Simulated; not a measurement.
**Two inputs for ScF3**

Cell: a structure deposited in the COD, whose atoms a relaxation with PBE at fixed cell left in place.

```yaml
crystal:
  lattice:
    - [4.01245, 0.00000, 0.00000]
    - [0.00000, 4.01245, 0.00000]
    - [0.00000, 0.00000, 4.01245]
  atoms:
    - { symbol: Sc, position: [0.00000, 0.00000, 0.00000] }
    - { symbol: F, position: [0.50000, 0.00000, 0.00000] }
    - { symbol: F, position: [0.00000, 0.50000, 0.00000] }
    - { symbol: F, position: [0.00000, 0.00000, 0.50000] }
```

Atoms are numbered from 1 in the order listed; like atoms form one site, named after its first atom.

Reference run. Method: Kohn–Sham DFT, PBE, plane waves and PAW, scalar-relativistic, 420 eV cutoff, Γ-centred 5×5×5 k-points, Fermi–Dirac smearing 0.02 eV.

Task: The input is changed as follows: `hamiltonian.hubbard`: not typed → {sites: [{species: Sc, l: d, u_eff: -5.0}]}; `scf.max_iter`: not typed → 50. What happens to V_zz (10²¹ V/m²) and η?

Result: 

```tsv
site	atom	V_zz reference	η reference	V_zz changed	η changed
F	2	5.89	0.00	4.80	0.00
```

The largest change of V_zz is on F, from 5.89 to 4.80. In per cent, |V_zz| changes by -19 on F (all sites that start above 0.5). Sites without a gradient aren't listed. The changed input holds a negative U, so its numbers aren't properties of the crystal.

Timing: of two timed runs behind this (inputs of 4 atoms), the shorter took 2.2 s of wall time and the longer 3.5 s, on one thread of Intel Xeon Platinum 8488C (Sapphire Rapids). Launch command: `dft run input.yaml --threads 1 --pin off --max-ram 2560MiB --backend cpu --events-out ev --progress --plain --runs-dir out`. The hosts were shared with other jobs. The program was a development build.
